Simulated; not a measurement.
**Does CaSnO3 in Pm-3m form from CaO and SnO2?**

Plane-wave DFT with scalar-relativistic PAW potentials, cutoff 420 eV, Γ-centred meshes chosen by cell and gap, Gaussian smearing with energies taken to zero width. Every cell was relaxed (cell and atoms) in a run of its own, within the symmetry of its start. Functional: PBE.

The ternary relaxed to Pm-3m, 5 atoms in the computed cell, a = 4.062 Å; sites (symmetry × multiplicity) Ca m-3m × 1, Sn m-3m × 1, O 4/mm.m × 3.

Total energies hold large constants for each element; a whole number of eV per atom of each element is taken off below, which cancels in a balanced reaction.

| compound | lowest structure computed | structures tried | V (Å³/atom) | gap on mesh (eV) | E (eV per formula unit, common shift removed) |
| --- | --- | --- | --- | --- | --- |
| CaSnO3 | Pm-3m | 1 | 13.41 | 1.40 | -10.1824 |
| CaO | Fm-3m | 3 | 14.09 | 3.66 | -5.7228 |
| SnO2 | P4_2/mnm | 10 | 12.58 | 0.68 | -4.9846 |

Balance the reaction and work out its energy at 0 K.

The balance is CaO + SnO2 → CaSnO3. ΔE = 0.525 eV per formula unit, 105 meV/atom, and the volume changes by 1.7 %. This form of the ternary lies above these binaries, so at 0 K it is at best metastable, by at least this much. Against the elements it is bound by 2.04 eV/atom, 19 times the size of this reaction energy: the binaries together are bound more strongly still, and stability is decided by the small difference. A lower form of a binary that wasn't tried would raise the value, and a lower form of the ternary would lower it.

Run times: 6 timed runs behind this took 1.6 to 39 s of wall time each (median 6.9 s), on 1 to 4 threads of various Arm Neoverse and Intel Xeon processors (where recorded). Some hosts were shared with other jobs. The program was a development build.
